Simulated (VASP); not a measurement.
## TiS: density of states with SCAN+D3+U

Crystal: TiS.

```
CELL_PARAMETERS angstrom
3.26717 0.00000 0.00000
-1.63359 2.82945 0.00000
0.00000 0.00000 3.21706
ATOMIC_POSITIONS crystal
Ti 0.66698 0.33217 0.99978
S 0.00480 0.00158 0.50232
```

The cell comes from a database or a generator and needn't be the stable form of this composition.

The cell isn't the ideal one: atoms moved at random, drawn with an rms of 0.02 Å.

```
Program                : VASP 6.6.1
Task                   : density of states
Functional             : SCAN
Dispersion             : D3
Potentials or basis    : VASP PAW PBE potentials, release 64 (Ti_sv, S)
Cutoff                 : 520 eV
k mesh                 : 9 × 9 × 8
Occupations            : tetrahedron
Spin                   : no spin polarisation
Hubbard terms          : Ti d U = 5.3 eV, J = 1.0 eV
LDAUTYPE               : 2
Hund's J               : 1
Further INCAR settings : ADDGRID = True; LASPH = False; ALGO = Normal; EDIFF = 1e-06; NBANDS = 16
```

- Pressure: 5.6 GPa
- Largest force: 0.155 eV/Å
- Band gap on the k mesh: none (metal or under the smearing width)
- Valence electrons inside the program's atomic spheres: Ti 10.11; S 3.84
- Dispersion energy per atom: -0.113 eV

Forces in eV/Å, atoms in the order of the input:
```
Ti   0.112  0.079  0.072
S   -0.112 -0.079 -0.072
```

Stress tensor (GPa, compression positive):
```
5.12 0.42 0.02
0.42 4.43 0.01
0.02 0.01 7.21
```

Levels at points of the mesh, in eV from the Fermi level:
| k point | band 5 | band 6 | band 7 | band 8 | band 9 | band 10 | band 11 | band 12 | band 13 | band 14 |
| --- | --- | --- | --- | --- | --- | --- | --- | --- | --- | --- |
| (0.00, 0.00, 0.00) | -17.03 | -3.68 | -3.67 | -3.47 | -2.41 | 1.65 | 1.71 | 2.50 | 2.60 | 3.67 |
| (0.00, 0.00, 0.50) | -15.55 | -8.87 | -3.07 | -2.97 | -0.10 | -0.08 | 1.69 | 1.92 | 2.03 | 6.50 |

States per cell in windows of 0.5 eV (zero at the Fermi level; states under -8 eV left out):
```tsv
from (eV)	total	Ti1_d	S2_p	Ti1_p	Ti1_s	S2_s	S2_d
-8.0	0.39	0.02	0.13	0.01	0.03	0.00	0.00
-7.5	0.97	0.07	0.35	0.03	0.04	0.01	0.00
-7.0	0.52	0.04	0.20	0.02	0.01	0.01	0.00
-6.5	0.46	0.04	0.18	0.02	0.01	0.01	0.00
-6.0	0.52	0.05	0.21	0.02	0.01	0.01	0.00
-5.5	0.55	0.06	0.23	0.02	0.01	0.00	0.00
-5.0	0.95	0.13	0.41	0.03	0.01	0.00	0.00
-4.5	0.85	0.13	0.39	0.02	0.00	0.00	0.00
-4.0	0.57	0.09	0.27	0.01	0.00	0.00	0.00
-3.5	0.09	0.02	0.04	0.00	0.00	0.00	0.00
-3.0	0.00	0.00	0.00	0.00	0.00	0.00	0.00
-2.5	0.01	0.01	0.00	0.00	0.00	0.00	0.00
-2.0	0.17	0.10	0.01	0.00	0.00	0.00	0.00
-1.5	0.76	0.40	0.02	0.02	0.01	0.00	0.00
-1.0	0.89	0.49	0.02	0.02	0.01	0.00	0.00
-0.5	0.16	0.10	0.01	0.00	0.00	0.00	0.00
0.0	0.18	0.14	0.00	0.00	0.00	0.00	0.00
0.5	0.68	0.51	0.01	0.00	0.00	0.00	0.00
1.0	1.05	0.79	0.04	0.01	0.00	0.01	0.00
1.5	1.48	1.14	0.06	0.01	0.01	0.01	0.00
2.0	1.43	1.16	0.05	0.01	0.01	0.02	0.00
2.5	1.62	1.20	0.10	0.01	0.01	0.05	0.00
3.0	0.74	0.51	0.09	0.01	0.01	0.01	0.00
3.5	0.60	0.42	0.08	0.01	0.01	0.00	0.00
4.0	0.26	0.16	0.03	0.00	0.01	0.00	0.00
4.5	0.23	0.09	0.01	0.01	0.03	0.01	0.00
5.0	0.28	0.07	0.02	0.01	0.04	0.01	0.00
5.5	0.47	0.09	0.03	0.03	0.05	0.02	0.00
6.0	0.58	0.10	0.05	0.04	0.06	0.03	0.00
6.5	0.58	0.10	0.05	0.04	0.05	0.02	0.00
7.0	0.67	0.15	0.05	0.05	0.04	0.01	0.00
7.5	0.87	0.16	0.06	0.06	0.04	0.01	0.00
```

Eigenvalues of the final occupation matrices:
| site | spin | trace | eigenvalues |
| --- | --- | --- | --- |
| site 1 d | 1 | 0.91 | 0.13 0.14 0.20 0.21 0.23 |
| site 1 d | 2 | 0.91 | 0.13 0.14 0.20 0.21 0.23 |

It took 7.8 min on 1 thread of Intel(R) Xeon(R) Platinum 8259CL CPU @ 2.50GHz (Skylake/Cascade Lake), with other jobs on the host, peak memory 0.34 GiB.

Caveat: the PAW data sets were made with another functional, which shifts forces and pressure a little; U without spin polarisation on a metal has little footing; pairwise dispersion overbinds metals, which lowers pressure and volume; tetrahedron occupations give inexact forces and stress in metals.
